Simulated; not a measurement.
# BaPtSb (BaSbPt-type): exact exchange against the cheap answer

An exercise on one series of results from a longer session: the logs are not shown, and one member is left open.

Method: DFT at several levels, plane waves, PAW.

1 further run of the same task is left out (set aside as unsound or not needed). Runs told in other sessions of the task aren't counted.

## The system as given

The structure is hexagonal, space group P-6m2 (No. 187). Conventional cell: a = 4.633 Å, b = 4.633 Å, c = 4.848 Å, α = 90.00°, β = 90.00°, γ = 120.00°. Around Ba (site symmetry -6m2) lie 6 Pt at 3.61 Å and 6 Sb at 3.61 Å. Pt (site symmetry -6m2) has 3 Sb at 2.67 Å in its first shell of neighbours. Sb (site symmetry -6m2) has 3 Pt at 2.67 Å in its first shell of neighbours.

Structure file:

```
Ba Pt Sb
1.0
     4.63270    0.00000    0.00000
    -2.31635    4.01204    0.00000
     0.00000    0.00000    4.84809
Ba Pt Sb
1 1 1
Direct
  0.00000 0.00000 0.00000
  0.33333 0.66667 0.50000
  0.66667 0.33333 0.50000
```

This cell comes from an earlier session at PBE: 30.036 Å³/atom at 0.13 GPa, on a 6×6×6 mesh, metallic.

The cell stays fixed from here on.

Levels to run, all on a 4×4×4 mesh: PBE; r²SCAN50; PBE0 form (fraction 0.05); HSE06 form (fraction 0.2). Hardware: 4 threads of Arm Neoverse V1, shared host.

Set-up of the first run:

input.yaml reads:

```yaml
crystal:
  lattice:
    - [4.6327019102, 0.0, 0.0]
    - [-2.3163509551, 4.0120375424, 0.0]
    - [0.0, 0.0, 4.848090889]
  atoms:
    - { symbol: Ba, position: [0.0, 0.0, 0.0] }
    - { symbol: Pt, position: [0.3333333333, 0.6666666667, 0.5] }
    - { symbol: Sb, position: [0.6666666667, 0.3333333333, 0.5] }
basis:
  ecutwfc: 420
  ecutrho_ratio: 4
kpoints:
  mp_grid: { grid: [4, 4, 4] }
hamiltonian:
  xc: pbe
scf:
  occupations: { method: gaussian, width: 0.05 }
output:
  forces: true
  stress: true
  eigenvalues: true
  populations: true
  write_density: true
  write_potential: true
  elf: true
  volumetric_format: npy
```

Run with:

```
dft run input.yaml --threads 4 --pin off --max-ram 8192MiB --backend cpu --events-out ev --progress --plain --runs-dir out
```

Among the steps run: PBE; r²SCAN50; PBE0 form (fraction 0.05); HSE06 form (fraction 0.2).

One table of the session follows, with a row left open; its other results are not shown here.

It belongs to the step «The sweep». 

```
                    level  pressure (GPa)
                      PBE             0.0
                 r²SCAN50               ?
PBE0 form (fraction 0.05)            -0.3
HSE06 form (fraction 0.2)            -1.0
```

Estimate the missing values for r²SCAN50.

The run gave: pressure (GPa): -2.5. In the column «pressure (GPa)» it is the lowest.

Limits of these values: «metal» means no gap on the mesh; bands that overlap can still move apart without opening one. Gaps are over this coarse mesh alone, and total energies of different levels can't be compared. The program warned that the SCF threshold is loose for the stress of this hybrid run. For a metal under a hybrid functional this mesh is coarse. Warnings in the runs' records: stress scf threshold loose, filled band counts differ across k points, stress exchange threshold loose.

Cost: 5 timed runs behind this (inputs of 3 atoms) needed 1.4 to 70 s of wall time each (median 26 s), on 4 threads of Arm Neoverse V1. For example: PBE single point, 1.4 s; PBE fixed-volume relaxation, 9.8 s; r2SCAN50 single point, 54 s. This isn't a like-for-like benchmark. The machines were shared, so the times are rough. The program was a development build.
